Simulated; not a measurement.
## YCl3 (C2/m) by several functionals

All numbers come from an electronic-structure code. Non-magnetic throughout; all numbers are computed.

YCl3 (started from an entry of an open crystallographic database), relaxed with r2SCAN+rVV10. It is monoclinic, C2/m (No. 12); a = 6.855 Å, b = 11.826 Å, c = 6.331 Å, β = 111.0° in the conventional setting, 29.95 Å³ an atom. Y is surrounded by 6 Cl at 2.64 Å; Cl is surrounded by 2 Y at 2.64 Å.

```
Y Cl
1.0
     3.42738   -5.91296    0.00559
     3.42738    5.91296    0.00559
    -2.27637    0.00000    5.90807
Y Cl
2 6
Direct
  0.83366 0.16634 0.00000
  0.16634 0.83366 0.00000
  0.21998 0.21998 0.25271
  0.78002 0.78002 0.74729
  0.06282 0.41879 0.75497
  0.58121 0.93718 0.24503
  0.93718 0.58121 0.24503
  0.41879 0.06282 0.75497
```

Band edges at fixed r2SCAN+rVV10 geometry:
```csv
level,k mesh,gap (eV),kind,edges,least direct gap (eV)
PBE,4×4×4,4.52,indirect,Γ → Y,4.62
PBE+SOC,4×4×4,4.51,indirect,Γ → Y,4.62
r2SCAN,4×4×4,5.04,indirect,Γ → Y,5.14
HSE06,4×4×4,5.91,indirect,Γ → Y,6.03
PBE0,4×4×4,6.67,indirect,Γ → Y,6.79
```
PBE: smearing of 0.02 eV; the others have fixed occupations.
Wave cutoffs: 420 eV, 500 eV (r2SCAN).

The HSE06 gap is indirect, 5.91 eV (Γ to Y), below the direct gap of 6.03 eV at Y. Spin-orbit coupling changes the PBE gap by -0.01 eV, to 4.51 eV.

r2SCAN covers 37 % of the step from PBE to HSE06. For gaps to 0.1 eV, spin-orbit coupling (up to 0.01 eV here) can be left out. Among these functionals the gap stays indirect.

Only the levels marked +SOC include spin-orbit coupling.

The meshes of the hybrids are coarse, so their gaps aren't converged to the digits shown.

Cost: 7 timed runs behind this (inputs of 8 atoms) took 6.9 s to 2.5 min of wall time each (median 29 s), on 2 threads of AMD EPYC 7R13 (Zen 3), plus one NVIDIA H100 GPU for 3 of the runs. For example: PBE band structure, 6.9 s on 2 threads; r2SCAN single point, 11 s on 2 threads; r2SCAN+rVV10 relaxation, 1.8 min on 2 threads; HSE06 single point, 2.5 min on one NVIDIA H100 GPU, with 2 threads. This isn't a like-for-like benchmark. The hosts were shared, so the times are rough. The program was a development build.
